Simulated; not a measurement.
# AgPd: pressure up to the limit of the methods

The task here is to estimate one member of a computed series from the others.

Computed with an electronic-structure code (DFT PBE, with the methods named in each step, unless a step's input says otherwise).

1 further run of the same task is left out (it didn't finish).

## The structure to begin with

It takes space group R-3m (No. 166, trigonal). Conventional cell: a = 2.824 Å, b = 2.824 Å, c = 13.903 Å, α = 90.00°, β = 90.00°, γ = 120.00°. Ag (site symmetry -3m) has 6 Ag at 2.82 Å and 6 Pd at 2.83 Å as nearest neighbours. Pd (site symmetry -3m) is surrounded by 6 Pd at 2.82 Å and 6 Ag at 2.83 Å.

Structure file:

```cif
data_structure
_symmetry_space_group_name_H-M 'P 1'
_symmetry_Int_Tables_number 1
_cell_length_a 4.9128
_cell_length_b 4.9128
_cell_length_c 4.9128
_cell_angle_alpha 33.405
_cell_angle_beta 33.405
_cell_angle_gamma 33.405
_cell_volume 32.00
loop_
_atom_site_label
_atom_site_type_symbol
_atom_site_fract_x
_atom_site_fract_y
_atom_site_fract_z
_atom_site_occupancy
Ag1 Ag 0.00000 0.00000 0.00000 1
Pd1 Pd 0.50000 0.50000 0.50000 1
```

Whether this phase is the stable one at these pressures isn't tested.

Atoms are numbered in the order of the input: Ag1, Pd2.

The first run:

The input, input.yaml:

```yaml
crystal:
  lattice:
    - [1.4119428162, 0.815185565, 4.6343553347]
    - [-1.4119428162, 0.815185565, 4.6343553347]
    - [0.0, -1.63037113, 4.6343553347]
  atoms:
    - { symbol: Ag, position: [0.0, 0.0, 0.0] }
    - { symbol: Pd, position: [0.5, 0.5, 0.5] }
kpoints:
  mp_grid: { grid: [15, 15, 15] }
  band_path:
    path:
      - [0.0, 0.0, 0.0]
      - [0.5, 0.5, 0.5]
      - [0.8127060021, 0.1872939979, 0.5]
      - [0.5, -0.1872939979, 0.1872939979]
      - [0.5, 0.0, 0.0]
      - [0.0, 0.0, 0.0]
      - [0.343646999, -0.343646999, 0.0]
      - [0.656353001, 0.0, 0.343646999]
      - [0.5, 0.0, 0.5]
    npoints: 14
scf:
  occupations: { method: fermi_dirac, width: 0.05 }
hamiltonian:
  xc: pbe
  pseudopotentials: { kind: all_electron, lapw: { basis_error: 0.001 } }
output:
  forces: true
  stress: true
  eigenvalues: true
  populations: true
```

On the command line:

```bash
> dft run input.yaml --threads 1 --pin off --max-ram 2048MiB --backend cpu --events-out ev --progress --plain --runs-dir out
```

Among the steps run: The reference volume, LAPW; Volume scaled by 1, norm-conserving; Volume scaled by 0.75, LAPW; Volume scaled by 0.55, LAPW; Volume scaled by 0.5, LAPW; Volume scaled by 0.5, norm-conserving.

One of the session's tables, all rows but one given; the rest of the session is left out.

```
         method  volume over the first  volume (Å³/atom)  pressure (GPa)
           LAPW                      1            16.002            3.42
           LAPW                   0.75            12.002           94.71
           LAPW                   0.55             8.801          426.98
           LAPW                    0.5             8.001          626.88
            PAW                      1            16.002            3.48
            PAW                   0.75            12.002           94.75
            PAW                   0.55             8.801          426.60
            PAW                    0.5             8.001          626.48
norm-conserving                      1            16.002            3.46
norm-conserving                    0.5                 ?               ?
```

Q: Estimate the row for norm-conserving, 0.5 from the others.

As computed: volume (Å³/atom): 8.001; pressure (GPa): 627.32.

To keep in mind: Rows by PAW come from runs of the same series that aren't printed here. Warnings in the runs' records: gradients without spin orbit.

Time and hardware: 10 timed runs behind this (inputs of 2 atoms) took 7.7 s to 2 min of wall time each (median 34 s), on one thread of AMD EPYC 7R13 (Zen 3). The hosts were shared with other jobs. The program was a development build.
